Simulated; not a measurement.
CrBr2:

```
Br Cr
1.0
     3.74467   -1.83106    0.00000
     3.74467    1.83106    0.00000
    -0.72685    0.00000    6.46595
Br Cr
2 1
Direct
  0.35423 0.35423 0.76677
  0.64577 0.64577 0.23323
  0.00000 0.00000 0.00000
```

The cell is a database's computed one.

Alike in all runs: program unnamed; functional PBEsol; potentials or basis built-in PAW; cutoff 420 eV (not typed: the program's choice for these potentials); k mesh 7 × 7 × 4; occupations fermi-dirac, width 0.05 eV.

Only the start or the spin constraint differs. Which run ends lowest in energy?
A. collinear spin, ferromagnetic start of up to 4.5 μB; fixed moment 4.5
B. collinear spin, ferromagnetic start of up to 3 μB; fixed moment 3
C. collinear spin, ferromagnetic start of up to 0.8 μB; fixed moment 0.8
D. collinear spin, ferromagnetic start of up to 1.5 μB; fixed moment 1.5
E. collinear spin, ferromagnetic start of up to 2.2 μB; fixed moment 2.2
F. collinear spin, ferromagnetic start of up to 3.8 μB; fixed moment 3.8

F.

```csv
start,free energy over the lowest (meV/atom),net moment (μB),site or absolute moments (μB),gap
"collinear spin, program default start; fixed moment 0",713.1,0.00,-,-
"collinear spin, ferromagnetic start of up to 6 μB; fixed moment 6",1280.7,6.00,Br +0.40; Cr +4.00,-
"collinear spin, ferromagnetic start of up to 1.5 μB; fixed moment 1.5",458.2,1.50,Br -0.02; Cr +1.38,-
"collinear spin, ferromagnetic start of up to 0.8 μB; fixed moment 0.8",529.3,0.80,Br -0.01; Cr +0.72,-
"collinear spin, ferromagnetic start of up to 3 μB; fixed moment 3",211.2,3.00,Br -0.04; Cr +2.71,-
"collinear spin, ferromagnetic start of up to 2.2 μB; fixed moment 2.2",345.4,2.20,Br -0.02; Cr +1.99,-
"collinear spin, ferromagnetic start of up to 4.5 μB; fixed moment 4.5",210.8,4.50,Br +0.09; Cr +3.63,-
"collinear spin, ferromagnetic start of up to 3.8 μB; fixed moment 3.8",0.0,3.80,Br -0.03; Cr +3.35,-
```

All polarised runs hold their moment fixed, so the table maps the energy against it. A still lower state may exist.

Caveats: the total moment is fixed, so each spin has its own Fermi level.

Run times: 8 timed runs behind this (PBEsol single point; inputs of 3 atoms) took 4.7 to 19 s of wall time each (median 10 s), on 2 threads of Arm Neoverse V2. Launch command: `dft run input.yaml --threads 2 --pin off --max-ram 5632MiB --backend cpu --events-out ev --progress --plain --runs-dir out`. The hosts were shared, so the times are rough. The program was a development build.
